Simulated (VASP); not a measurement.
# Compounds in the wurtzite structure: relaxed cell and band gap

PBE, VASP 6.6.1. ENCUT (eV): 600. Cutoff, mesh and other numerical settings are chosen for each system.

| System | Volume (Å³/atom) | Gap, path and mesh (eV) |
|---|---|---|
| AlN | 10.62 | 4.06 |
| GaN | 11.76 | 1.72 |
| ZnO | 12.40 | 0.72 |
| ZnS | 20.23 | 2.07 |
| CdS | 26.16 | 1.10 |
| CdSe | 29.90 | 0.53 |

Limits: Spin-orbit coupling is left out, which matters most with heavy elements.

## Input for CdSe

INCAR.step1:
```
ALGO     = Normal         # electronic algorithm
EDIFF    = 1E-7           # SCF threshold, eV
EDIFFG   = -0.005         # ionic threshold
ENCUT    = 600            # plane-wave cutoff, eV
GGA      = PE             # functional
GGA_COMPAT= F            
IBRION   = 2              # ionic algorithm
ISIF     = 3              # what is computed and relaxed
ISMEAR   = 0              # smearing method
KPAR     = 2            
LASPH    = T              # aspherical terms in the spheres
LCHARG   = F              # write CHGCAR
LREAL    = F              # projectors in reciprocal space
LWAVE    = F              # write WAVECAR
NELM     = 150            # most SCF steps
NSW      = 60             # ionic steps
PREC     = Accurate       # precision mode
SIGMA    = 0.02           # smearing width, eV
```

INCAR.step2, as INCAR.step1 but for:
```
- NSW = 60
+ NSW = 40
```

INCAR.step3, as INCAR.step2 but for:
```
- EDIFFG = -0.005
- IBRION = 2
- ISIF = 3
- NSW = 40
+ ISIF = 2
+ NBANDS = 26
```

KPOINTS:
```
k-points
0
Gamma
  6 6 3
```

KPOINTS_OPT:
```
path GMKGALHA,LM,KH
8
line-mode
reciprocal
 0.0000000000  0.0000000000  0.0000000000  G
 0.5000000000  0.0000000000  0.0000000000  M

 0.5000000000  0.0000000000  0.0000000000  M
 0.3333333333  0.3333333333  0.0000000000  K

 0.3333333333  0.3333333333  0.0000000000  K
 0.0000000000  0.0000000000  0.0000000000  G

 0.0000000000  0.0000000000  0.0000000000  G
[... 7 lines left out ...]

 0.3333333333  0.3333333333  0.5000000000  H
 0.0000000000  0.0000000000  0.5000000000  A

 0.5000000000  0.0000000000  0.5000000000  L
 0.5000000000  0.0000000000  0.0000000000  M

 0.3333333333  0.3333333333  0.0000000000  K
 0.3333333333  0.3333333333  0.5000000000  H
```

POSCAR.step1:
```
CdSe
1.0
    4.3000000000      0.0000000000      0.0000000000
   -2.1500000000      3.7239092363      0.0000000000
    0.0000000000      0.0000000000      7.0200000000
Cd Se
2 2
Direct
    0.6666666667      0.3333333333      0.5000000000
    0.3333333333      0.6666666667      0.0000000000
    0.6666666667      0.3333333333      0.8850000000
    0.3333333333      0.6666666667      0.3850000000
```

Commands (each step's output is kept before the next begins):
```
cat potpaw_PBE.64/Cd/POTCAR potpaw_PBE.64/Se/POTCAR > POTCAR
cp INCAR.step1 INCAR
cp POSCAR.step1 POSCAR
mpirun -np 2 vasp_std > vasp.out
cp CONTCAR POSCAR
rm WAVECAR CHG
cp INCAR.step2 INCAR
mpirun -np 2 vasp_std > vasp.out
cp CONTCAR POSCAR
rm WAVECAR CHG
cp INCAR.step3 INCAR
mpirun -np 2 vasp_std > vasp.out
```

Run times: 6 timed runs behind this (inputs of 4 atoms) took 32 s to 3.5 min of wall time each (median 2.4 min), on 2 to 4 MPI ranks of various AMD EPYC and Intel Xeon processors. The hosts were shared with other jobs.
